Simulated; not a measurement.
# AlGaN$_{2}$: how the axes shrink under pressure

AlGaN$_{2}$, P3m1, a = 3.119 Å, c = 5.052 Å. The structure is a Materials Project entry; whether it is the stable form wasn't checked. The program: LDA, PAW, 420 eV, Γ-centred 12×12×6 mesh on 4 atoms, Gaussian smearing 0.02 eV; no spin polarisation. Cell and atoms are relaxed at each pressure, and no other structure is tried, so the rows at high pressure may lie past a change of phase. y = 100 ln(c/c0) with c0 = 5.0521 Å, so nearly a change in per cent. The pressures are the targets, met within 0.06 GPa.

| P (GPa) | y | 100 ln(a/a0) |
| --- | --- | --- |
| -3.0 | 0.54 | 0.49 |
| 0.0 | 0.00 | 0.00 |
| 3.0 | -0.47 | -0.47 |
| 8.0 | -1.23 | -1.19 |
| 15.0 | ? | ? |
| 30.0 | -3.96 | -3.75 |
| 60.0 | -6.82 | -6.34 |

Fit y = c1 P + c2 P² to the other rows, give the linear compressibility along c, and predict the missing y.

Least squares on the rows shown. y = −0.1532 P + 0.0006612 P². The linear compressibility along c is −c1/100 = 1.53 per TPa, against 1.47 along a from the same fit to the last column (its missing entry is -2.09): the crystal is about as stiff along both at low pressure. The runs next to zero pressure give 1.67 and 1.58, so a parabola over the whole range misstates the start. With a term in P³ added, the coefficient of P becomes -0.1659, 8 % more, which shows how far this figure hangs on the form. At P = 15.0 the fit asked for gives -2.15. The run gave -2.18, so the fit is 0.03 too high, within the rms miss on the fitted rows (0.04).

Run times: 13 of the runs behind this (inputs of 4 atoms) took 5 to 27 s of wall time each (median 12 s), on one thread of Intel Xeon 6975P-C (Granite Rapids). Of these: LDA cell relaxation, 27 s. Launch command of the longest: `dft run input.yaml --threads 1 --pin off --max-ram 3072MiB --backend cpu --events-out ev --progress --plain --runs-dir out`. The hosts were shared, so the times are rough. The program was a development build.
